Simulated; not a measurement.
**ZnSiP$_{2}$ (I-42d)**

These are results of DFT r2SCAN, scalar-relativistic, plane waves, PAW, not measurements.

Plane waves to 500 eV, a k mesh through Γ of 8×8×8 on the computed 8-atom cell and Gaussian smearing (0.02 eV); no spin polarisation.

The structure is relaxed at this level of theory with its symmetry kept. Whether it is the stable form of this composition wasn't checked.

```
Zn Si P
1.0
    -2.68862    2.68862    5.23382
     2.68862   -2.68862    5.23382
     2.68862    2.68862   -5.23382
Zn Si P
2 2 4
Direct
  0.00000 0.00000 0.00000
  0.75000 0.25000 0.50000
  0.50000 0.50000 0.00000
  0.25000 0.75000 0.50000
  0.37500 0.39184 0.51684
  0.87500 0.85816 0.48316
  0.60816 0.12500 0.98316
  0.14184 0.62500 0.01684
```

| Property | Result |
| --- | --- |
| Space group | I-42d (No. 122) |
| Volume per atom | 18.92 Å³ |
| Formation energy from the elements' standard states (uncorrected) | -0.405 eV/atom |
| Generalised Kohn–Sham band gap | 1.56 eV, direct at Γ |
| Löwdin character of the top 1 eV of the valence band | P 3p 84 %, unprojected 6 % |
| Löwdin character of the lowest 1 eV of the conduction band | Si 3p 29 %, P 3p 23 %, P 3s 9 %, Si 3s 9 %, unprojected 25 % |
| Electron masses at the edge by Cartesian direction of the standard setting (m_e; degenerate bands sorted by energy; no spin-orbit coupling) | x: 0.25; y: 0.25; z: 1.3 |
| Hole masses at the edge by Cartesian direction of the standard setting (m_e; degenerate bands sorted by energy; no spin-orbit coupling) | x: 0.38; y: 0.38; z: 0.18 |
| Bulk modulus | 94 GPa |
| Its pressure derivative | 4.4 |
| Bader charges (e) | Zn (2 in the cell) 0.67, Si (2 in the cell) 2.13, P (4 in the cell) -1.40 |

Cost: 11 runs of about 43 core-minutes in all, on Intel Xeon Platinum 8488C (Sapphire Rapids) (shared hosts).